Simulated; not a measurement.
**Two inputs for Cu2O with nitrogen replacing O**

Cell: a supercell of Cu2O (cuprite type, Pn-3m) built from an entry of the Crystallography Open Database (COD) (the entry's cell lengths or inner coordinates differ somewhat from later room-temperature determinations), with all atoms left at the host's positions.

```cif
data_Cu16NO7
_symmetry_space_group_name_H-M 'I-43m'
_symmetry_Int_Tables_number 217
_cell_length_a 8.5200
_cell_length_b 8.5200
_cell_length_c 8.5200
_cell_angle_alpha 90.000
_cell_angle_beta 90.000
_cell_angle_gamma 90.000
loop_
_atom_site_label
_atom_site_type_symbol
_atom_site_symmetry_multiplicity
_atom_site_Wyckoff_symbol
_atom_site_fract_x
_atom_site_fract_y
_atom_site_fract_z
Cu1 Cu 8 c 0.1250 0.1250 0.1250
Cu2 Cu 24 g 0.1250 0.1250 0.6250
N N 2 a 0.0000 0.0000 0.0000
O18 O 6 b 0.0000 0.0000 0.5000
O21 O 8 c 0.2500 0.2500 0.2500
```

One atom of each set is listed; the run and its k-mesh use a cell of 24 atoms with edges of 7.38, 7.38, 7.38 Å.

Reference run. Level of theory: DFT, PBE, plane waves and PAW, scalar-relativistic, 420 eV cutoff, Γ-centred 3×3×3 k-points, Fermi–Dirac smearing 0.01 eV, cell charge -1.

(1) The input is changed as follows: `kpoints.mp_grid.grid`: [3, 3, 3] → [4, 4, 4]; `scf.n_extra_bands`: not typed → 1. What happens to V_zz (10²¹ V/m²) and η?

Results:

(1) 

| site | V_zz reference | η reference | V_zz changed | η changed |
| --- | --- | --- | --- | --- |
| Cu1 | -7.09 | 0.00 | -7.08 | 0.00 |
| Cu2 | -5.82 | 0.26 | -5.81 | 0.26 |
| N | 0.00 | – | 0.00 | – |
| O18 | -0.77 | 0.00 | -0.77 | 0.00 |
| O21 | -1.29 | 0.00 | -1.30 | 0.00 |

No V_zz moves by more than 0.02. In per cent, |V_zz| changes by 0 on Cu, -1 to 0 on O (all sites that start above 0.5). SCF iterations: 12 and 14.

On the reference run: The defect repeats with the cell of 24 atoms, so it feels its images: sites between two images don't show the values beside a lone defect, and zeros or small values of η there can come from the images' arrangement. Cu carries a gradient in the pure host already, so the values there aren't the defect's effect alone. A uniform background compensates the cell's charge. Semilocal functionals underestimate gradients at Cu(I) with two or three neighbours, in Cu₂O by a fifth to nearly a half. With a gap of 0.5 eV on this mesh, small gradients can still move by 0.1 × 10²¹ V/m² or more as the k-mesh gets denser. The neighbours have not yet relaxed around the defect (largest force 0.81 eV/Å), so a real crystal will differ.

Cost: of two timed runs behind this (inputs of 24 atoms), the shorter needed 55 s of wall time and the longer 83 s, on one thread of Arm Neoverse V2. Launch command: `dft run input.yaml --threads 1 --pin off --max-ram 3072MiB --backend cpu --events-out ev --progress --plain --runs-dir out`. The machines were shared with other jobs. The program was a development build.
